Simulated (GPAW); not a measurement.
Set up this calculation in GPAW 26.7.0, as an ASE script.

```yaml
Task: relaxation of cell and atoms
Functional: PBE
Potentials_or_basis: GPAW PAW data sets (gpaw-data 1.2.1)
Cutoff: 600 eV
Basis: pw
k_mesh: 10 × 10 × 10
Occupations: fermi-dirac, width 0.05 eV
Spin: collinear spin, ferromagnetic start
Starting_moments: "[1.0] μB"
Maxiter: 150
Optimizer: BFGS
Fmax: 0.02 eV/Å
Max_steps: 60
Convergence: density=1e-05 forces=0.0001
```

The structure of Ni lies in Ni.xyz:

```xyz
1
Lattice="0.0000000000 1.7375729330 1.7375729330 1.7375729330 0.0000000000 1.7375729330 1.7375729330 1.7375729330 0.0000000000" Properties=species:S:1:pos:R:3 pbc="T T T"
Ni     0.0000000000      0.0000000000      0.0000000000
```

One way to write it, as run:

run.py

```python
from ase.filters import FrechetCellFilter
from ase.io import read, write
from ase.optimize import BFGS
from gpaw import GPAW, PW

atoms = read('Ni.xyz')
atoms.set_initial_magnetic_moments([1.0])

calc = GPAW(mode=PW(600),
            xc='PBE',
            kpts={'size': (10, 10, 10), 'gamma': True},
            occupations={'name': 'fermi-dirac', 'width': 0.05},
            nbands=17,
            convergence={'density': 1e-05, 'forces': 0.0001},
            maxiter=150,
            txt='gpaw.txt')
atoms.calc = calc
opt = BFGS(FrechetCellFilter(atoms), trajectory='relax.traj', logfile='-')
done = opt.run(fmax=0.02, steps=60)
calc.write('gs.gpw')
write('result.traj', atoms)
print('Converged:', done)
print('Cell:', atoms.cell.cellpar().round(4))
print('Volume:', round(atoms.get_volume(), 4))
print(atoms.get_scaled_positions().round(5))
```

Potentials or basis: GPAW PAW data sets (gpaw-data 1.2.1), pw.

Run with:

```bash
$ OMP_NUM_THREADS=1 python run.py
```

It gave:

* Relaxed volume: 11.00 Å³/atom
* Relaxed cell: a = 2.497 Å, b = 2.497 Å, c = 2.497 Å, α = 60.00°, β = 60.00°, γ = 60.00°
* Space group after relaxing (to 0.05 Å): Fm-3m (No. 225)
* Energy gained by relaxing: 17.6 meV/atom
* Ionic steps: 3
* Pressure after relaxing: 0.2 GPa
* Band gap on the k mesh: none (metal or under the smearing width)
* Net moment: 0.73 μB per cell
* Site moments: Ni +0.77 μB

Caveat: each step starts from the last one's moments, so a moment once lost doesn't come back; the stock nickel data set gives pressures a few GPa off other programs; the real-space grid changes only in steps as the cell moves.

It took 34 s on 1 thread of Arm Neoverse V2, on a shared host, peak memory 0.16 GiB.
